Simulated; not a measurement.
Crystal: NiI2.

```
I Ni
1.0
     1.94600    1.12352    6.54467
    -1.94600    1.12352    6.54467
     0.00000   -2.24705    6.54467
I Ni
2 1
Direct
  0.75000 0.75000 0.75000
  0.25000 0.25000 0.25000
  0.00000 0.00000 0.00000
```

Base run:

```yaml
Program: an electronic-structure code
Functional: PBEsol
Potentials_or_basis: built-in PAW
Cutoff: "420 eV (not typed: the program's choice for these potentials)"
k_mesh: 8 × 8 × 8
Occupations: fermi-dirac, width 0.05 eV
Spin: collinear spin, ferromagnetic start
Starting_moments: "[0.0, 0.0, 1.0] μB"
Hubbard_terms: Ni d U = 3 eV
```

Its results: band gap on the k mesh 0.36 eV, indirect (least direct gap 0.75 eV); pressure -2.3 GPa; net moment 2.00 μB per cell; site moments I +0.20; Ni +1.37 μB; largest force 0.870 eV/Å.

Question: The run is repeated on the same cell with these changes: hubbard terms from Ni d U = 3 eV to none; hubbard projectors from ortho-atomic (the default) to none. What comes out?

Answer: Band gap on the k mesh none (metal or under the smearing width); pressure -3.5 GPa; net moment 1.91 μB per cell; site moments I +0.22; Ni +1.24 μB; largest force 1.026 eV/Å.

The U term pushes filled and empty states of the shell apart.

Caveats: the PAW data sets come from PBE, with cores solved anew for the run's functional, which leaves a small shift of forces and pressure; the density of states is complete only up to the lowest level of the last band computed; the magnetic or orbital state may not be the lowest (some runs); spin-orbit coupling is left out, which moves the levels of the heavy elements (some runs); semilocal functionals often make such compounds metallic where correlation or magnetic order opens a gap, which also shifts bond lengths (some runs); forces of over 1 eV/Å show positions far from the minimum, so gaps and moduli don't describe the material at rest (some runs).

A k mesh can miss the band edges.

Of two timed runs behind this (inputs of 3 atoms), the shorter took 39 s of wall time and the longer 42 s, on 2 threads of Arm Neoverse V1. Launch command: `dft run input.yaml --threads 2 --pin off --max-ram 5632MiB --backend cpu --events-out ev --progress --plain --runs-dir out`. The hosts were shared, and the program was a development build.
